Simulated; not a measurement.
GaSb (P6_3mc), a film clamped to a substrate

The calculation used DFT PBE, scalar-relativistic, plane waves, PAW. Settings: plane waves to 420 eV, k-mesh 12×12×8 (Γ-centred), Gaussian smearing 0.15 eV. Spin–orbit coupling is left out, which matters for the heavy elements here. No spin polarisation. Energies are free energies at this smearing, counted from the undisturbed cell; pressure is positive in compression.

Zero of the scan (relaxed at this level; this wurtzite form isn't the usual structure):

```xyz
4
Lattice="4.3798 0.0000 0.0000 -2.1899 3.7930 0.0000 0.0000 0.0000 7.2162" Properties=species:S:1:pos:R:3 pbc="T T T"
Ga    2.1899    1.2643    3.6107
Ga    0.0000    2.5287    0.0026
Sb    2.1899    1.2643    6.3109
Sb    0.0000    2.5287    2.7028
```

The cell (4 atoms, V0 = 119.88 Å³) is strained by p along both x and y and by q along z, fractional coordinates fixed. τp = (1/V0) ∂E/∂p = (σxx + σyy)(1 + p)(1 + q) and τq = (1/V0) ∂E/∂q = σzz(1 + p)², with tension positive.

| p | q | ΔE (meV/atom) | τp (GPa) | τq (GPa) |
| --- | --- | --- | --- | --- |
| 0.000 | 0.000 | 0.00 | 0.03 | -0.02 |
| -0.015 | 0.000 | 5.43 | -4.01 | -0.31 |
| 0.015 | 0.000 | 5.05 | 3.48 | 0.23 |
| 0.000 | -0.015 | 2.64 | -0.25 | -1.91 |
| 0.000 | 0.015 | 2.28 | 0.30 | 1.60 |

Task: Get the second derivatives of the energy density.

Result: Central differences give A = ∂τp/∂p = 250 GPa (C11 + C22 + 2 C12), C = ∂τq/∂q = 117 GPa (C33) and the cross term B = ∂τq/∂p = 18.1 GPa (C13 + C23); ∂τp/∂q = 18.1 GPa must equal B, and any difference shows higher-order terms. The ions are clamped.

Task: A film of this crystal grows with z along the normal on a substrate that imposes p. How does its thickness respond, and what does the misfit cost?

Result: Count p and q from the stress-free cell. A free surface needs τq = 0, so q = −(B/C) p = -0.15 p. The energy density left is (A − B²/C) p²/2 = M p², with the biaxial modulus M = 123 GPa; a misfit of 1 % costs 2.31 meV/atom, against 2.33 meV/atom if the thickness were held.

At p = 0.030 the energies along q are 27.4 (q = -0.030), 20.4 (q = -0.015), 19.1 (q = 0.000), 22.6 (q = 0.015), 30.3 (q = 0.030) meV/atom.

Task: Does the linear rule hold at this misfit?

Result: A parabola through the lowest point and its neighbours has its minimum at q = -0.003, 18.9 meV/atom. With the stress left in the starting cell, τp0 and τq0, linear elasticity gives q = −(τq0 + Bp)/C = -0.005 and E = V0(τp0 p + τq0 q + Ap²/2 + Bpq + Cq²/2)/N = 21.0 meV/atom. The two agree within a tenth in energy.

Forces appear on the atoms along this scan, and letting them relax would lower the energy and soften the response. The gap closes along the scan, which can put kinks into the curve.

Cost: 21 runs of about 17 core-minutes in all, on Intel Xeon Processor @ 2.70GHz (shared hosts).

The film takes up in-plane strain with almost no change in thickness, so freeing the surface barely lowers the misfit energy: 2.31 against 2.33 meV/atom. This coupling is unusually weak for a tetrahedral semiconductor. The likely cause is the fixed fractional coordinates: stretching the layer normally lets the sublattices shift and the bond angles open, which spares the stiff bonds and draws the film thinner. Without that shift, the strain goes more into bond lengths. Relaxed ions should therefore give a clearly larger thickness contraction as well as a lower biaxial modulus, so the ratio of -0.15 shouldn't be used to predict the thickness of a real film.

At the larger tensile misfit the energy falls below the linear estimate, 18.9 against 21.0 meV/atom. This fits the asymmetry of the small strains, where compression costs more than extension along both directions, as expected for anharmonic bonds with steep short-range repulsion. An equally large compressive misfit would probably cost more than linear elasticity predicts.
